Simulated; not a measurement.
Input for the program (plane-wave DFT), LiAu:

```yaml
crystal:
  lattice:
    - [3.1444331692, 0.0, 0.0]
    - [0.0, 3.1444331692, 0.0]
    - [0.0, 0.0, 3.1444331692]
  atoms:
    - { symbol: Li, position: [0.0, 0.0, 0.0] }
    - { symbol: Au, position: [0.5, 0.5, 0.5] }
basis:
  ecutwfc: 420
kpoints:
  mp_grid: { grid: [6, 6, 6] }
hamiltonian:
  xc: pbe
scf:
  occupations: { method: gaussian, width: 0.1 }
output:
  forces: true
  stress: true
  eigenvalues: true
```

Command:

```bash
dft run input.yaml --threads 1 --pin off --max-ram 1331MiB --backend cpu --events-out ev --progress --plain --runs-dir out
```

Output, shortened (HF is the Harris–Foulkes energy, dr2 the density residual in eV):

```text
Pseudopotential: Li, paw, valence charge 3, recommended cutoff 420 eV (normal)
Pseudopotential: Au, paw, valence charge 19, recommended cutoff 420 eV (normal)
Crystal: 2 atoms, lattice volume = 31.090 Å³
Basis set: ecut = 420 eV, 619 PW (Γ), exchange–correlation on 48×48×48 points (8 copies of the dense FFT grid, shifted against one another)
Bands: 15, of which v1, the nominal top of the filled ones, is band 11 counted from 1 (10 counted from 0)
Symmetry: 48 space group operations
Space group: Pm-3m (ITA 221), of the structure as read, at distance tolerance 3.1e-5 Å
k-points: 20 of 216
Initial density: superposition of atomic densities, corrected by the library's trained network
SCF iter   1: HF=-13355.078313 eV  Δρ=1.71e-3  dr2=9.65e-4
SCF iter   2: HF=-13355.078511 eV  Δρ=9.40e-4  dr2=2.23e-4
SCF iter   3: HF=-13355.078464 eV  Δρ=3.64e-4  dr2=7.94e-6
SCF iter   4: HF=-13355.078485 eV  Δρ=4.34e-5  dr2=4.01e-7
SCF iter   5: F=-13355.078485 eV  HF=-13355.078485 eV  Δρ=5.18e-6  dr2=3.33e-9
SCF iter   6: F=-13355.078485 eV  HF=-13355.078485 eV  Δρ=5.55e-7  dr2=2.24e-11
SCF 1 converged in 6 iterations: F = -13355.078485 eV  dr2 = 2.24e-11
SCF converged after 6 iterations
Free energy (F): -13355.078485 eV
E sigma→0 (E₀):  -13355.076202 eV
Entropy (-TS):   -0.004565 eV (-2.283 meV/atom)
Fermi energy:    11.823560 eV
--- Forces (eV/Å), atoms counted from 1 ---
  atom   1  Li    -0.00000000    -0.00000000    -0.00000000
  atom   2  Au     0.00000000    -0.00000000    -0.00000000
--- Stress (GPa, compression-positive) ---
       -0.114062      -0.000000       0.000000
        0.000000      -0.114062       0.000000
        0.000000       0.000000      -0.114062
  P = ⅓ Tr σ = -0.1141 GPa (-1.141 kbar)
```

The inputs are trials, many of them unsound on purpose. Their numbers show the effect of the settings and aren't properties of the material.

Timing: of two timed runs behind this (PBE single point; inputs of 2 atoms), the shorter needed 1.8 s of wall time and the longer 1.9 s, on one thread (processor not recorded). The program was a development build.
